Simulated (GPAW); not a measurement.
A run of GPAW 26.7.0 is set up as follows.

run.py

```python
import spglib
from ase import Atoms
from ase.eos import EquationOfState
from ase.io import Trajectory, read
from ase.units import GPa
from gpaw import GPAW, PW

atoms = read('HgS.cif')
cell, positions, numbers = spglib.find_primitive(
    (atoms.cell[:], atoms.get_scaled_positions(), atoms.numbers), symprec=1e-4)
atoms = Atoms(numbers, cell=cell, scaled_positions=positions, pbc=True)

traj = Trajectory('eos.traj', 'w')
volumes, energies = [], []
for x in [0.94, 0.96, 0.98, 1.0, 1.02, 1.04, 1.06]:
    a = atoms.copy()
    a.set_cell(atoms.cell * x**(1 / 3), scale_atoms=True)
    calc = GPAW(mode=PW(600),
                xc={'name': 'vdW-DF-cx', 'backend': 'libvdwxc'},
                kpts={'size': (6, 6, 6), 'gamma': True},
                occupations={'name': 'fermi-dirac', 'width': 0.05},
                nbands=18,
                convergence={'density': 1e-05, 'energy': 1e-05},
                maxiter=150,
                txt=f'eos-{x:.2f}.txt')
    a.calc = calc
    energies.append(a.get_potential_energy(force_consistent=True))
    volumes.append(a.get_volume())
    calc.write(f'eos-{x:.2f}.gpw')
    traj.write(a)
    print(f'{x:.2f} {volumes[-1]:10.4f} A^3 {energies[-1]:14.6f} eV', flush=True)

v0, e0, B = EquationOfState(volumes, energies, eos='birchmurnaghan').fit()
print(f'V0 = {v0:.4f} A^3, E0 = {e0:.6f} eV, B0 = {B / GPa:.2f} GPa')
```

HgS.cif

```cif
data_HgS
_cell_length_a 5.85170000
_cell_length_b 5.85170000
_cell_length_c 5.85170000
_cell_angle_alpha 90.00000000
_cell_angle_beta 90.00000000
_cell_angle_gamma 90.00000000
_space_group_name_H-M_alt 'F-43m'
_space_group_name_Hall 'F -4 2 3'
_space_group_IT_number 216
loop_
_space_group_symop_operation_xyz
'x,y,z'
'y,-x,-z'
'-x,-y,z'
'-y,x,-z'
'x,-y,-z'
'y,x,z'
'-x,y,-z'
'-y,-x,z'
'z,x,y'
'-z,y,-x'
'z,-x,-y'
'-z,-y,x'
'-z,x,-y'
'z,y,x'
'-z,-x,y'
'z,-y,-x'
'y,z,x'
'-x,-z,y'
'-y,z,-x'
'x,-z,-y'
'-y,-z,x'
'x,z,y'
'y,-z,-x'
'-x,z,-y'
'x,y+1/2,z+1/2'
'y,-x+1/2,-z+1/2'
'-x,-y+1/2,z+1/2'
'-y,x+1/2,-z+1/2'
'x,-y+1/2,-z+1/2'
'y,x+1/2,z+1/2'
'-x,y+1/2,-z+1/2'
'-y,-x+1/2,z+1/2'
'z,x+1/2,y+1/2'
'-z,y+1/2,-x+1/2'
'z,-x+1/2,-y+1/2'
'-z,-y+1/2,x+1/2'
'-z,x+1/2,-y+1/2'
'z,y+1/2,x+1/2'
'-z,-x+1/2,y+1/2'
'z,-y+1/2,-x+1/2'
'y,z+1/2,x+1/2'
'-x,-z+1/2,y+1/2'
'-y,z+1/2,-x+1/2'
'x,-z+1/2,-y+1/2'
'-y,-z+1/2,x+1/2'
'x,z+1/2,y+1/2'
'y,-z+1/2,-x+1/2'
'-x,z+1/2,-y+1/2'
'x+1/2,y,z+1/2'
'y+1/2,-x,-z+1/2'
'-x+1/2,-y,z+1/2'
'-y+1/2,x,-z+1/2'
'x+1/2,-y,-z+1/2'
'y+1/2,x,z+1/2'
'-x+1/2,y,-z+1/2'
'-y+1/2,-x,z+1/2'
'z+1/2,x,y+1/2'
'-z+1/2,y,-x+1/2'
'z+1/2,-x,-y+1/2'
'-z+1/2,-y,x+1/2'
'-z+1/2,x,-y+1/2'
'z+1/2,y,x+1/2'
'-z+1/2,-x,y+1/2'
'z+1/2,-y,-x+1/2'
'y+1/2,z,x+1/2'
'-x+1/2,-z,y+1/2'
'-y+1/2,z,-x+1/2'
'x+1/2,-z,-y+1/2'
'-y+1/2,-z,x+1/2'
'x+1/2,z,y+1/2'
'y+1/2,-z,-x+1/2'
'-x+1/2,z,-y+1/2'
'x+1/2,y+1/2,z'
'y+1/2,-x+1/2,-z'
'-x+1/2,-y+1/2,z'
'-y+1/2,x+1/2,-z'
'x+1/2,-y+1/2,-z'
'y+1/2,x+1/2,z'
'-x+1/2,y+1/2,-z'
'-y+1/2,-x+1/2,z'
'z+1/2,x+1/2,y'
'-z+1/2,y+1/2,-x'
'z+1/2,-x+1/2,-y'
'-z+1/2,-y+1/2,x'
'-z+1/2,x+1/2,-y'
'z+1/2,y+1/2,x'
'-z+1/2,-x+1/2,y'
'z+1/2,-y+1/2,-x'
'y+1/2,z+1/2,x'
'-x+1/2,-z+1/2,y'
'-y+1/2,z+1/2,-x'
'x+1/2,-z+1/2,-y'
'-y+1/2,-z+1/2,x'
'x+1/2,z+1/2,y'
'y+1/2,-z+1/2,-x'
'-x+1/2,z+1/2,-y'
loop_
_atom_site_label
_atom_site_type_symbol
_atom_site_symmetry_multiplicity
_atom_site_Wyckoff_symbol
_atom_site_fract_x
_atom_site_fract_y
_atom_site_fract_z
_atom_site_occupancy
Hg1 Hg 4 a 0.0000000000 0.0000000000 0.0000000000 1
S1 S 4 c 0.2500000000 0.2500000000 0.2500000000 1
```

Potentials or basis: GPAW PAW data sets (gpaw-data 1.2.1), pw.

Run with:

```console
$ OMP_NUM_THREADS=1 python run.py
```

(1) What does it give for the bulk modulus?

(2) What does it give for the equilibrium volume?

Answers

(1) 56 GPa.

(2) 26.39 Å³/atom.

Caveat: the PAW data sets were made with another functional, which shifts forces and pressure a little.

The vdW-DF-cx equation of state behind this (2 atoms in its input) needed 78 s (wall time) on one thread of Arm Neoverse V1. The host was shared, so the time is rough.
